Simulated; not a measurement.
# Migration of H in Pd

How high is the barrier in Pd when interstitial H hops to an equivalent place? Supercell of 16 sites; relaxed ends, then a climbing-image band.

Program: an electronic-structure code. Level of theory: DFT LDA, scalar-relativistic, plane waves, PAW. These are calculated values, not measurements.

2 further runs of the same task are left out: 2 that didn't finish.

**Experimental background.**

“Dislocation healing during hydrogen absorption and desorption in palladium”, 2022, arxiv:2204.14071 quotes, for a bulk crystal of Pd at 293.15 K: lattice constant a 3.8902 ± 0.0006 Å.

The results are compared with them further down.

## 1. The system as given

The structure is cubic, space group Fm-3m (No. 225). The conventional cell has a = 3.917 Å, b = 3.917 Å, c = 3.917 Å, α = 90.00°, β = 90.00°, γ = 90.00°. Pd (site symmetry m-3m) is surrounded by 12 Pd at 2.77 Å.

Structure file:

```
CELL_PARAMETERS angstrom
0.00000 1.95865 1.95865
1.95865 0.00000 1.95865
1.95865 1.95865 0.00000
ATOMIC_POSITIONS crystal
Pd 0.00000 0.00000 0.00000
```

The structure comes from the Materials Project (structure only).

## 2. Probe: one point at the start

input.yaml reads:

```yaml
crystal:
  lattice:
    - [0.0, 1.95865079, 1.95865079]
    - [1.95865079, 0.0, 1.95865079]
    - [1.95865079, 1.95865079, 0.0]
  atoms:
    - { symbol: Pd, position: [0.0, 0.0, 0.0] }
basis:
  ecutwfc: 420
kpoints:
  mp_grid: { grid: [8, 8, 8] }
hamiltonian:
  xc: lda
scf:
  occupations: { method: gaussian, width: 0.1 }
output:
  forces: true
  stress: true
  eigenvalues: true
```

The run is started by

```console
$ dft run input.yaml --threads 4 --pin off --max-ram 10240MiB --backend cpu --events-out ev --progress --plain --runs-dir out
```

Log (excerpt; [...] marks lines left out):

```text
[...]
SCF converged after 6 iterations
Free energy (F): -6844.531739 eV
[...]
E sigma→0 (E₀):  -6844.525492 eV
Entropy (-TS):   -0.012493 eV (-12.493 meV/atom)
Fermi energy:    19.069945 eV
[...]
--- Forces (eV/Å), atoms counted from 1 ---
  atom   1  Pd    -0.00000000    -0.00000000    -0.00000000
[...]
--- Stress (GPa, compression-positive) ---
      -10.814632       0.000000       0.000000
        0.000000     -10.814632      -0.000000
        0.000000       0.000000     -10.814632
  P = ⅓ Tr σ = -10.8146 GPa (-108.146 kbar)
--- Band table (eV; the first three rows and the last of 29) ---
  k-point 0: bands = ["-64.9141", "-30.4823", "-30.4823", "-30.4823", "11.8405", "16.2160", "16.2160", "16.2160", "17.8068", "17.8068", "35.9560", "40.4903", "40.4903"]
[...]
```

It took 0.32 s on 4 threads of Arm Neoverse V1, shared host; peak memory 0.24 GiB.

Read-out: pressure -10.8 GPa, largest force 0.00 eV/Å, gap on this mesh none (metal). Stress or forces are large, so a loose relaxation on a coarse mesh comes first.

## 3. Rough relaxation on the coarse mesh

input.yaml: that of step 2 with these lines changed.

```diff
@@ -19 +19,6 @@
   eigenvalues: true
+relax:
+  adjacent_minimum: "off"
+  f_tol: 0.05
+  max_steps: 80
+  cell: { stress_tol: 0.5 }
```

The run is started by

```console
$ dft run input.yaml --threads 4 --pin off --max-ram 10240MiB --backend cpu --events-out ev --progress --plain --runs-dir out
```

Log:

```text
Warning: RAYON_NUM_THREADS=4 ignored (pool sized by the plan → 4); use --threads N
Engine: dft, aarch64-unknown-linux-gnu
Pseudopotentials: kind: paw
Pseudopotential: Pd, paw, valence charge 18, recommended cutoff 420 eV (normal), Pd.paw
Functional definition: SPW92
  exchange = slater_x
  correlation = pw_c
Crystal: 1 atoms, lattice volume = 15.028 Å³
Basis set: ecut = 420 eV, 283 PW (Γ)
Bands: 13, of which v1, the nominal top of the filled ones, is band 9 counted from 1 (8 counted from 0)
Symmetry: 48 space group operations
Space group: Fm-3m (ITA 225), of the structure as read, at distance tolerance 2.5e-5 Å
k-points: 29 of 512
Non-local potential: Pd, projectors of the file, l = 0: 2, l = 1: 2, l = 2: 2, l = 3: 1
PAW form: soft (Blöchl's): semilocal exchange-correlation on the pseudo side does not see the compensation charge
PAW frozen core: Pd, regenerated for the run's functional, and the local potential with it (the file was generated under x = pbe(κ = 0.804, μ = 0.2195149727645171), c = pbe(β = 0.06672455060314922))
PAW one-centre angular grid: Pd, 590 points (default); XC on 64 Gauss nodes
Initial density: superposition of atomic densities (neutral atoms: chi_scale 0, normalization atom), corrected by the library's trained network
Initial wavefunctions: pseudopotential atomic-orbital guess
Functional: x = slater, c = lda
SCF iter   1: F=—  HF=-6844.534504 eV  |F-HF|=—  |Δ(HF+E_count)|=         —  Δρ=9.68e-3  dr2=9.96e-3  ethr=1.77e-3  ⟨swp⟩=4.9  Hψ=2154  notcnv=0
preconditioner: auto → none  [metal: Δε(μ)=0.052 eV  Ē_g=13.935 eV  σ=0.100 eV  W_gap=0.28  n_scr=8 (ndim 8)  ℏωp=30.3 eV  f_vac=0.000  D(μ)=2.67/eV (n_scr^D=58)  sad-step TF]
SCF iter   2: F=—  HF=-6844.531874 eV  |F-HF|=—  |Δ(HF+E_count)|=   2.63e-3  Δρ=3.16e-3  dr2=5.40e-4  ethr=5.53e-5  ⟨swp⟩=1.0  Hψ=614  notcnv=0
SCF iter   3: F=—  HF=-6844.531738 eV  |F-HF|=—  |Δ(HF+E_count)|=   1.36e-4  Δρ=9.16e-4  dr2=2.80e-5  ethr=3.00e-6  ⟨swp⟩=1.6  Hψ=437  notcnv=0
SCF iter   4: F=—  HF=-6844.531739 eV  |F-HF|=—  |Δ(HF+E_count)|=   1.22e-6  Δρ=5.63e-5  dr2=2.59e-7  ethr=1.56e-7  ⟨swp⟩=1.7  Hψ=500  notcnv=0
iter 5 did not close the SCF: its close was put off for the readings that it lacked (scf_convergence_deferred on its scf_iter line)
SCF iter   5: F=-6844.531739 eV  HF=-6844.531739 eV  |F-HF|=1.32e-9  |Δ(HF+E_count)|=   2.29e-7  Δρ=5.00e-6  dr2=3.00e-9  ethr=1.44e-9  ⟨swp⟩=2.4  Hψ=636  notcnv=0
SCF iter   6: F=-6844.531739 eV  HF=-6844.531739 eV  |F-HF|=9.19e-11  |Δ(HF+E_count)|=  5.44e-10  Δρ=1.08e-6  dr2=1.31e-10  ethr=1.67e-11  ⟨swp⟩=1.6  Hψ=1053  notcnv=0
SCF 1 converged in 6 iterations: F = -6844.531739 eV  dr2 = 1.31e-10
relax step   1: F+E_penalty+E_count = -6844.53173912 eV  Δ(F+E_penalty+E_count) = +0.000e0 eV  max|allowed force component| = 0.000e0 eV/Å  Δτ_max = 0.0000 Å  P = -10.815 GPa  Ω = 15.028 Å³  (6 SCF iters, dr2 threshold 1.00e-7 eV, accepted)
Crystal: 1 atoms, lattice volume = 13.510 Å³
Basis set: ecut = 420 eV, 259 PW (Γ)
Initial density: handed on by an earlier stage of this run
Initial wavefunctions: those handed on with the density
iter 1 solved again at ethr=6.63e-5 eV; its pass at ethr=3.10e-3 eV (dr2=1.19e-2 eV) is discarded
SCF iter   1: F=—  HF=-6844.538058 eV  |F-HF|=—  |Δ(HF+E_count)|=         —  Δρ=1.08e-2  dr2=1.19e-2  ethr=6.63e-5  ⟨swp⟩=1.0  Hψ=2695  notcnv=0
preconditioner: auto → none  [metal: Δε(μ)=0.043 eV  Ē_g=15.080 eV  σ=0.100 eV  W_gap=0.23  n_scr=0 (ndim 8)  ℏωp=31.9 eV  f_vac=0.000  D(μ)=2.70/eV (n_scr^D=58)]
SCF iter   2: F=—  HF=-6844.535507 eV  |F-HF|=—  |Δ(HF+E_count)|=   2.55e-3  Δρ=6.34e-3  dr2=2.34e-3  ethr=6.63e-5  ⟨swp⟩=2.0  Hψ=511  notcnv=0
SCF iter   3: F=—  HF=-6844.534909 eV  |F-HF|=—  |Δ(HF+E_count)|=   5.98e-4  Δρ=2.40e-3  dr2=3.65e-4  ethr=1.30e-5  ⟨swp⟩=2.3  Hψ=565  notcnv=0
SCF iter   4: F=—  HF=-6844.534833 eV  |F-HF|=—  |Δ(HF+E_count)|=   7.51e-5  Δρ=7.64e-4  dr2=3.36e-5  ethr=2.03e-6  ⟨swp⟩=1.0  Hψ=377  notcnv=0
SCF iter   5: F=—  HF=-6844.534816 eV  |F-HF|=—  |Δ(HF+E_count)|=   1.70e-5  Δρ=1.25e-4  dr2=9.10e-7  ethr=1.87e-7  ⟨swp⟩=1.0  Hψ=377  notcnv=0
SCF iter   6: F=-6844.534816 eV  HF=-6844.534816 eV  |F-HF|=1.04e-9  |Δ(HF+E_count)|=   1.33e-7  Δρ=1.02e-5  dr2=5.59e-9  ethr=5.56e-10  ⟨swp⟩=4.3  Hψ=1330  notcnv=0
SCF 2 converged in 6 iterations: F = -6844.534816 eV  dr2 = 5.59e-9
relax step   2: F+E_penalty+E_count = -6844.53481635 eV  Δ(F+E_penalty+E_count) = -3.077e-3 eV  max|allowed force component| = 0.000e0 eV/Å  Δτ_max = 0.0000 Å  P = +12.884 GPa  Ω = 13.510 Å³  energy of the carried Pulay correction = +2.943e-4 eV  (6 SCF iters, dr2 threshold 1.00e-7 eV, accepted)
Crystal: 1 atoms, lattice volume = 14.295 Å³
iter 1 solved again at ethr=1.75e-5 eV; its pass at ethr=3.10e-3 eV (dr2=3.15e-3 eV) is discarded
SCF iter   1: F=—  HF=-6844.561728 eV  |F-HF|=—  |Δ(HF+E_count)|=         —  Δρ=5.50e-3  dr2=3.19e-3  ethr=1.75e-5  ⟨swp⟩=1.0  Hψ=2727  notcnv=0
preconditioner: auto → none  [metal: Δε(μ)=0.056 eV  Ē_g=14.520 eV  σ=0.100 eV  W_gap=0.30  n_scr=8 (ndim 8)  ℏωp=31.1 eV  f_vac=0.000  D(μ)=2.45/eV (n_scr^D=50)]
SCF iter   2: F=—  HF=-6844.561073 eV  |F-HF|=—  |Δ(HF+E_count)|=   6.55e-4  Δρ=3.32e-3  dr2=6.64e-4  ethr=1.75e-5  ⟨swp⟩=2.0  Hψ=505  notcnv=0
SCF iter   3: F=—  HF=-6844.560910 eV  |F-HF|=—  |Δ(HF+E_count)|=   1.62e-4  Δρ=1.22e-3  dr2=1.23e-4  ethr=3.69e-6  ⟨swp⟩=2.4  Hψ=571  notcnv=0
SCF iter   4: F=—  HF=-6844.560884 eV  |F-HF|=—  |Δ(HF+E_count)|=   2.67e-5  Δρ=5.26e-4  dr2=2.09e-5  ethr=6.81e-7  ⟨swp⟩=1.0  Hψ=377  notcnv=0
SCF iter   5: F=—  HF=-6844.560886 eV  |F-HF|=—  |Δ(HF+E_count)|=   2.50e-6  Δρ=1.16e-4  dr2=1.02e-6  ethr=1.16e-7  ⟨swp⟩=1.0  Hψ=377  notcnv=0
SCF iter   6: F=-6844.560886 eV  HF=-6844.560886 eV  |F-HF|=3.58e-9  |Δ(HF+E_count)|=   1.87e-7  Δρ=1.28e-5  dr2=1.17e-8  ethr=5.56e-10  ⟨swp⟩=3.0  Hψ=1277  notcnv=0
SCF 3 converged in 6 iterations: F = -6844.560886 eV  dr2 = 1.17e-8
relax step   3: F+E_penalty+E_count = -6844.56088605 eV  Δ(F+E_penalty+E_count) = -2.607e-2 eV  max|allowed force component| = 0.000e0 eV/Å  Δτ_max = 0.0000 Å  P = -1.351 GPa  Ω = 14.295 Å³  energy of the carried Pulay correction = +1.383e-4 eV  (6 SCF iters, dr2 threshold 1.00e-7 eV, accepted)
[... 8 lines left out ...]
relax step   4: F+E_penalty+E_count = -6844.56126816 eV  Δ(F+E_penalty+E_count) = -3.821e-4 eV  max|allowed force component| = 0.000e0 eV/Å  Δτ_max = 0.0000 Å  P = -0.141 GPa  Ω = 14.217 Å³  energy of the carried Pulay correction = +1.535e-4 eV  (4 SCF iters, dr2 threshold 1.00e-7 eV, accepted)
Initial wavefunctions: pseudopotential atomic-orbital guess (no wavefunctions were taken with the density)
iter 1 solved again at ethr=1.28e-8 eV; its pass at ethr=3.10e-3 eV (dr2=2.31e-6 eV) is discarded
SCF iter   1: F=—  HF=-6844.561112 eV  |F-HF|=—  |Δ(HF+E_count)|=         —  Δρ=7.08e-5  dr2=1.80e-7  ethr=1.28e-8  ⟨swp⟩=2.7  Hψ=3057  notcnv=0
preconditioner: auto → none  [metal: Δε(μ)=0.056 eV  Ē_g=14.559 eV  σ=0.100 eV  W_gap=0.30  n_scr=8 (ndim 8)  ℏωp=31.1 eV  f_vac=0.000  D(μ)=2.55/eV (n_scr^D=58)]
SCF iter   2: F=—  HF=-6844.561112 eV  |F-HF|=—  |Δ(HF+E_count)|=   6.27e-8  Δρ=3.06e-5  dr2=3.45e-8  ethr=9.97e-10  ⟨swp⟩=1.9  Hψ=573  notcnv=0
SCF iter   3: F=—  HF=-6844.561112 eV  |F-HF|=—  |Δ(HF+E_count)|=   9.70e-9  Δρ=6.53e-6  dr2=5.03e-9  ethr=1.92e-10  ⟨swp⟩=2.1  Hψ=613  notcnv=0
SCF iter   4: F=-6844.561112 eV  HF=-6844.561112 eV  |F-HF|=6.73e-11  |Δ(HF+E_count)|=   1.44e-9  Δρ=1.43e-6  dr2=2.91e-11  ethr=5.56e-12  ⟨swp⟩=4.2  Hψ=1297  notcnv=0
SCF 5 converged in 4 iterations: F = -6844.561112 eV  dr2 = 2.91e-11
relax step   5: F+E_penalty+E_count = -6844.56111185 eV  Δ(F+E_penalty+E_count) = +1.563e-4 eV  max|allowed force component| = 0.000e0 eV/Å  Δτ_max = 0.0000 Å  P = -0.133 GPa  Ω = 14.217 Å³  stress off target by 1.33e-1 GPa  SCF on the basis re-selected at this cell (its energy is not comparable with the rows above)  (4 SCF iters)
basis re-selected at this cell: Δ(F+E_penalty+E_count) = +1.563e-4 eV, ΔP = +0.008 GPa vs the last step (what re-selecting the basis moved, of the pressure what is left beyond the Pulay correction that the steps carried, after the strain that the cell walked since its last selection, with what the two solves' SCF thresholds leave and, on support functions, any second-order correction that the steps lacked; it is no measure of the basis error at this ecutwfc). This SCF's stress stands 1.33e-1 GPa from its target on what of the cell is left free (relax.cell.stress_tol is 5.00e-1 GPa) and its largest allowed force component is 0.00e0 eV/Å (relax.f_tol is 5.00e-2 eV/Å): within both
SCF converged after 4 iterations
Free energy (F): -6844.561112 eV
Harris-Foulkes:  -6844.561112 eV  (|F-HF|=6.73e-11)
Internal energy: -6844.548382 eV  (E = F + TS)
E sigma→0 (E₀):  -6844.554747 eV
Entropy (-TS):   -0.012730 eV (-12.730 meV/atom)
Fermi energy:    20.576292 eV
--- Per-component energies (eV) ---
  E_band       = -125.954571
  E_kinetic    = 514.474723
  E_local      = -1701.379149  (includes V_loc(G=0)·N_el)
  E_nonlocal   = 222.958886
  E_hartree    = 690.915487
  E_xc         = -168.117947
  E_vxc        = -211.906218  (∫ρ·V_xc dr)
  E_paw        = -3622.837282  (= ΣΔE_a)
  E_vpaw       = -331.933873  (= ΣTr[D̂ρ^β])
  E_aug_tail   = 0.000196  (compensation charges beyond the density's cutoff)
  E_ewald      = -2781.244029
  E_core_change = 0.680734  (= ΣΔE_core)
  E_smearing   = -0.012730  (= −TS)
  E_closure    = -0.000000  (closes the sum)
  Σ components = -6844.561112   (vs F -6844.561112, Δ=0.00e0)
--- Forces (eV/Å), atoms counted from 1 ---
  atom   1  Pd    -0.00000000    -0.00000000     0.00000000
  max |Σ_I F_I| component: 1.48e-31 eV/Å
--- Stress (GPa, compression-positive) ---
       -0.132911      -0.000000      -0.000000
        0.000000      -0.132911      -0.000000
       -0.000000      -0.000000      -0.132911
  P = ⅓ Tr σ = -0.1329 GPa (-1.329 kbar)
--- Band table (eV; the first three rows and the last of 29) ---
  k-point 0: bands = ["-63.5896", "-29.1153", "-29.1153", "-29.1153", "12.9082", "17.4577", "17.4577", "17.4577", "19.1979", "19.1979", "37.4589", "42.2958", "42.2958"]
  k-point 1: bands = ["-63.5800", "-29.1864", "-29.1253", "-29.1253", "13.4761", "17.2741", "17.6416", "17.6416", "19.1240", "19.1240", "37.9931", "39.7067", "42.9912"]
  k-point 2: bands = ["-63.5569", "-29.3562", "-29.1494", "-29.1494", "14.6553", "17.3964", "17.7710", "17.7710", "19.3530", "19.3530", "35.1796", "38.6094", "44.3183"]
  k-point 28: bands = ["-63.5024", "-29.4303", "-29.4303", "-29.2968", "15.8640", "16.8697", "16.8697", "19.0764", "20.8324", "29.5152", "29.5152", "30.9331", "32.3694"]
--- Relaxed structure (4 steps of the walk, 4 accepted, 1 SCFs on fresh bases) ---
  F+E_penalty+E_count = -6844.56111185 eV   max|allowed force component| = 0.000e0 eV/Å   (the final SCF, on the basis selected at the relaxed cell)
  cell:  # Å, volume = 14.2168 Å³
    - [1.8311493243218528e-34, 1.9227552155396967, 1.9227552155396967]
    - [1.9227552155396967, 7.72267323735738e-34, 1.9227552155396967]
    - [1.9227552155396967, 1.9227552155396967, -2.1336870387750286e-34]
  atoms:
    - { symbol: Pd, position: [0.0, 0.0, 0.0] }
```

It took 1.1 s on 4 threads of Arm Neoverse V1, shared host; peak memory 0.26 GiB.

Step by step:

```csv
step,energy from step 1 (eV/cell),largest force component (eV/Å),pressure (GPa),volume (Å³)
1,0.0000,0.0000,-10.81,15.03
2,-0.0031,0.0000,12.88,13.51
3,-0.0291,0.0000,-1.35,14.30
4,-0.0295,0.0000,-0.14,14.22
5,-0.0294,0.0000,-0.13,14.22
```

Step 1 is the start. Step 5 repeats the geometry before it on a plane-wave basis chosen anew for that cell, so its energy need not be comparable with the rows above.

Lengths and angles in the start's conventional setting:

|  | before | after | change |
| --- | --- | --- | --- |
| a (Å) | 3.917 | 3.846 | -1.8 % |
| b (Å) | 3.917 | 3.846 | -1.8 % |
| c (Å) | 3.917 | 3.846 | -1.8 % |
| volume (Å³/atom) | 15.03 | 14.22 | -5.4 % |
| shortest distance (Å) | 2.770 | 2.719 | -1.8 % |
| space group (0.01 Å) | Fm-3m | Fm-3m | same |

Forces and stress were held to the start's 48 operations: a distortion of lower symmetry was not tested.

(Continued in part 2 of 3.)
